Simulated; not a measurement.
**InTe: what the smearing changes**

One table from this session's results is given with a row withheld; the runs are named, their logs left out.

Method: DFT, PBE, all-electron LAPW, scalar-relativistic.

**The structure to begin with**

Symmetry: Pm-3m, No. 221, cubic system. The conventional cell has a = 3.610 Å, b = 3.610 Å, c = 3.610 Å, α = 90.00°, β = 90.00°, γ = 90.00°. In (site symmetry m-3m) has 8 Te at 3.13 Å as nearest neighbours. Te (site symmetry m-3m) is surrounded by 8 In at 3.13 Å.

Structure file:

```xyz
2
Lattice="3.6100 0.0000 0.0000 0.0000 3.6100 0.0000 0.0000 0.0000 3.6100" Properties=species:S:1:pos:R:3 pbc="T T T"
In    0.0000    0.0000    0.0000
Te    1.8050    1.8050    1.8050
```

The geometry is a database entry used as it stands. It may stem from high pressure or temperature, or be incomplete, so it serves as a test cell.

Atoms are numbered in the order of the input: In1, Te2.

Set-up of the first run:

input.yaml reads:

```yaml
crystal:
  lattice:
    - [3.61, 0.0, 0.0]
    - [0.0, 3.61, 0.0]
    - [0.0, 0.0, 3.61]
  atoms:
    - { symbol: In, position: [0.0, 0.0, 0.0] }
    - { symbol: Te, position: [0.5, 0.5, 0.5] }
kpoints:
  mp_grid: { grid: [10, 10, 10] }
scf:
  occupations: { method: gaussian, width: 0.2 }
hamiltonian:
  xc: pbe
  pseudopotentials: { kind: all_electron, lapw: { basis_error: 0.001 } }
output:
  forces: true
  stress: true
  eigenvalues: true
```

Among the steps run: With Gaussian smearing of 0.2 eV; With Fermi–Dirac smearing of 0.28 eV; With Fermi–Dirac smearing of 0.15 eV; With Fermi–Dirac smearing of 0.01 eV; With tetrahedron filling.

One table of the session follows, with a row left open; its other results are not shown here.

```
                       smearing  energy from the first row (meV/atom)
    Gaussian smearing of 0.2 eV                                  0.00
Fermi–Dirac smearing of 0.28 eV                                 -7.62
Fermi–Dirac smearing of 0.15 eV                                     ?
Fermi–Dirac smearing of 0.01 eV                                 -0.32
            tetrahedron filling                                 -4.44
```

Q: Estimate the row for Fermi–Dirac smearing of 0.15 eV from the others.

**Answer.** energy from the first row (meV/atom): -1.96. In the column «energy from the first row (meV/atom)» it lies between tetrahedron filling (-4.44) and Fermi–Dirac smearing of 0.01 eV (-0.32).

Energies are those extrapolated to zero smearing.

Caveats from the session: Warnings in the runs' records: tetrahedron derivatives may miss energy slope, band table not solved further.

Run times: 5 timed runs behind this (inputs of 2 atoms) took 15 to 17 s of wall time each (median 16 s), on one thread (processor not recorded). The program was a development build.
